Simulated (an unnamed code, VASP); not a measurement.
**YN: VASP beside the unnamed code**

```
Y N
1.0
     0.00000    2.64799    2.64799
     2.64799    0.00000    2.64799
     2.64799    2.64799    0.00000
Y N
1 1
Direct
  0.00642 0.00506 0.99128
  0.24980 0.25793 0.24602
```

Change from the starting cell: atoms moved at random, drawn with an rms of 0.05 Å.

Alike in both runs: task single point; functional PBE; k mesh 9 × 9 × 9; occupations fermi-dirac, width 0.05 eV; no spin polarisation.

|  | VASP | unnamed code |
| --- | --- | --- |
| version | VASP 6.6.1 | unnamed code |
| potentials or method | VASP PAW PBE potentials, release 64 (Y_sv, N) | unnamed-code PAW |
| plane-wave cutoff (eV) | 520 | 420 |
| valence electrons in the cell | 16 | 16 |

The unnamed code gave:

```
gap on the k mesh at the Fermi level (eV)       : 2.09
least direct gap on the mesh (eV)               : 2.31
pressure (GPa)                                  : -1.1
largest component of the traceless stress (GPa) : 0.50
rms of the force components (eV/Å)              : 0.102
```

Which values does VASP return?

gap on the k mesh at the Fermi level (eV): 2.08; least direct gap on the mesh (eV): 2.31; pressure (GPa): -1.2; largest component of the traceless stress (GPa): 0.50; rms of the force components (eV/Å): 0.102.

Atom by atom the forces differ by 0.000 eV/Å (rms over components). With one functional, cell and mesh, what is left measures potentials, basis and numerics.

Caveats: an odd mesh through Γ misses points on the zone boundary, where band edges often lie (VASP); odd divisions of the mesh miss points on the zone boundary, where band edges often lie, so the gap on the mesh can be too wide (unnamed code).

Cost of the runs:

- unnamed code: 21 s of wall time on 2 threads of an AMD EPYC (Zen 3), started by `dft run input.yaml --threads 2 --pin off --max-ram 5120MiB --backend cpu --events-out ev --progress --plain --runs-dir out`.

Each time is that of a single run on a host shared with other jobs, which can slow it. A run may also have computed things that aren't shown. The unnamed code was a development build. These times show the scale of the cost.
